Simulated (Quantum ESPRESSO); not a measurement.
**B2W under changes of volume**

One of the cells (8.030 Å³/atom); the others are scaled copies at fixed shape and fractional positions:

```xyz
3
Lattice="3.0200 0.0000 0.0000 -1.5100 2.6154 0.0000 0.0000 0.0000 3.0500" Properties=species:S:1:pos:R:3 pbc="T T T"
W     0.0000    0.0000    0.0000
B     1.5100    0.8718    1.5250
B     0.0000    1.7436    1.5250
```

```yaml
Program: Quantum ESPRESSO 7.5
Functional: r2SCAN
Potentials_or_basis: SG15 PBE 1.2
Cutoff: 1020 eV
Density_cutoff: 4082 eV
k_mesh: 6 × 6 × 6
Occupations: fermi-dirac, width 0.05 eV
Spin: no spin polarisation
```

| volume (Å³/atom) | energy over the lowest point (meV/atom) | pressure (GPa) |
| --- | --- | --- |
| 7.548 | 144.26 | 53.4 |
| 7.709 | 96.42 | 42.1 |
| 7.870 | 59.33 | 31.9 |
| 8.030 | ? | ? |
| 8.191 | 13.52 | 14.3 |
| 8.351 | 3.11 | 6.6 |
| 8.512 | 0.00 | -0.3 |

Problem. What does the run at 8.030 Å³/atom give?

Solution. Energy over the lowest point 31.99 meV/atom; pressure 22.7 GPa.

Worked out: A Birch-Murnaghan fit of order 3 (a polynomial in V^(-2/3)) to the other rows has its minimum at 8.50 Å³/atom with B0 = V·E''(V) = 356 GPa and B' = 3.8 at fixed shape and positions, which overstates the stiffness. It gives 32.08 meV/atom at 8.030 Å³/atom, against the run's 31.99, and -dE/dV = 22.7 GPa, against 22.7.

Energies are extrapolated to zero smearing.

Caveats: all runs use coarse meshes; the potentials were made for another functional, which shifts forces and pressure.

Timing: 7 timed runs behind this (r2SCAN single point; inputs of 3 atoms) took 2.6 to 2.9 min of wall time each (median 2.6 min), on 2 MPI ranks of Arm Neoverse V1. Launch command: `OMP_NUM_THREADS=1 mpirun -n 2 pw.x -nk 2 -in pw.in > pw.out`. The hosts were shared with other jobs.
